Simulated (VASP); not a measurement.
**HgS under changes of volume**

One of the cells (25.548 Å³/atom); the others are scaled copies at fixed shape and fractional positions:

```
Hg S
1.0
     0.00000    2.94523    2.94523
     2.94523    0.00000    2.94523
     2.94523    2.94523    0.00000
Hg S
1 1
Direct
  0.00000 0.00000 0.00000
  0.75000 0.75000 0.75000
```

Measurements of this composition are mostly on another form, of space group No. 152.

| Property | Result |
| --- | --- |
| Program | VASP 6.6.1 |
| Functional | PBEsol |
| Potentials or basis | VASP PAW PBE potentials, release 64 (Hg, S) |
| Cutoff | 520 eV |
| k mesh | 8 × 8 × 8 |
| Occupations | fermi-dirac, width 0.05 eV |
| Spin | no spin polarisation |

```tsv
volume (Å³/atom)	energy over the lowest point (meV/atom)	pressure (GPa)
23.544	?	?
24.045	18.50	4.1
24.546	7.87	2.5
25.548	0.00	-0.1
26.049	1.82	-1.2
26.550	6.89	-2.2
```

Problem. What does the run at 23.544 Å³/atom give?

Solution. Energy over the lowest point 34.36 meV/atom; pressure 5.9 GPa.

Worked out: A Birch-Murnaghan fit of order 3 (a polynomial in V^(-2/3)) to the other rows has its minimum at 25.54 Å³/atom with B0 = V·E''(V) = 60 GPa and B' = 4.9. It gives 34.35 meV/atom at 23.544 Å³/atom, against the run's 34.36, and -dE/dV = 6.0 GPa, against 5.9.

Energies are extrapolated to zero smearing.

Caveats: the PAW data sets were made with another functional, which shifts forces and pressure a little.

Run times: 6 timed runs behind this (PBEsol equation of state; inputs of 2 atoms) took 21 to 29 s of wall time each (median 22 s), on one MPI rank of Intel Xeon Platinum 8175M (Skylake/Cascade Lake). Launch command: `mpirun -np 1 vasp_std > vasp.out`. The hosts were shared, so the times are rough.
